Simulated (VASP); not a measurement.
The system is AlAs.

```
CELL_PARAMETERS angstrom
0.00000 2.83040 2.83040
2.83040 0.00000 2.83040
2.83040 2.83040 0.00000
ATOMIC_POSITIONS crystal
As 0.75000 0.75000 0.75000
Al 0.00000 0.00000 0.00000
```

A sound run:

```yaml
Program: VASP 6.6.1
Task: dielectric tensor
Functional: PBE
Potentials_or_basis: VASP PAW PBE potentials, release 64 (As, Al)
Cutoff: 800 eV
k_mesh: 14 × 14 × 14
Occupations: gaussian, width 0.01 eV
Spin: no spin polarisation
```

It gives band gap on the k mesh 1.44 eV, indirect (least direct gap 2.06 eV).

Task: What do these careless settings give instead: cutoff 500 eV in place of 800 eV; k mesh 5 × 5 × 5 in place of 14 × 14 × 14?

Result: Band gap on the k mesh 1.64 eV, indirect (least direct gap 2.06 eV). The run converged, but these numbers show the error of the settings and aren't properties of the crystal.

Time and hardware: of two timed runs behind this (inputs of 2 atoms), the shorter took 37 s of wall time and the longer 10 min, on one MPI rank of Intel Xeon 6975P-C (Granite Rapids). The hosts were shared with other jobs, which can slow a run.
